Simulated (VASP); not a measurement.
Runs of VASP 6.6.1 on Cu3Ge. It takes space group Pmmn (No. 59, orthorhombic). The conventional cell has a = 4.165 Å, b = 5.218 Å, c = 4.517 Å, α = 90.00°, β = 90.00°, γ = 90.00°. Around Cu (site symmetry mm2) lie 8 Cu at 2.58 to 2.62 Å and 4 Ge at 2.58 to 2.61 Å. Cu (site symmetry m) has 8 Cu at 2.55 to 2.62 Å and 4 Ge at 2.56 to 2.65 Å as nearest neighbours. Ge (site symmetry mm2) is surrounded by 12 Cu at 2.56 to 2.65 Å. The cell comes from a database or a generator and needn't be the stable form of this composition.

```tsv
level	potentials or basis	k mesh	cutoff (eV)	smearing	gap on the mesh (eV)	pressure (GPa)	largest force (eV/Å)
PBEsol	VASP PAW PBE potentials, release 64 (Cu, Ge_d)	8 × 8 × 8	700	gaussian 0.1 eV	none	(a)	-
PBEsol	VASP PAW PBE potentials, release 64 (Cu, Ge_d)	14 × 10 × 12	520	gaussian 0.1 eV	none	0.1	0.01
r2SCAN	VASP PAW PBE potentials, release 64 (Cu, Ge_d)	8 × 8 × 8	520	gaussian 0.1 eV	none	1.5	0.04
PBEsol	VASP PAW PBE potentials, release 64 (Cu, Ge_d)	8 × 8 × 8	520	gaussian 0.5 eV	none	0.1	-
PBEsol	VASP PAW PBE potentials, release 64 (Cu, Ge_h)	8 × 8 × 8	900	gaussian 0.1 eV	none	0.3	0.01
```

Alike in all rows: task single point; no spin polarisation; cell as given.

Question: Estimate the missing entries.

Answer: (a) 0.0.

Caveats: the PAW data sets were made with another functional, which shifts forces and pressure a little.

A k mesh can miss the band edges, and the runs leave out spin-orbit coupling on Ge.

A gap of «none» marks a metal or a gap under the smearing width.

Wall time of the runs with 8 atoms in the input: PBEsol single point (4 runs), 10 to 25 min each; r2SCAN single point, 33 min. They ran on one MPI rank of AMD EPYC 9R45 (Zen 5). Launch command: `mpirun -np 1 vasp_std > vasp.out`. Each time covers all that its run computed. The hosts were shared, so the times are rough.
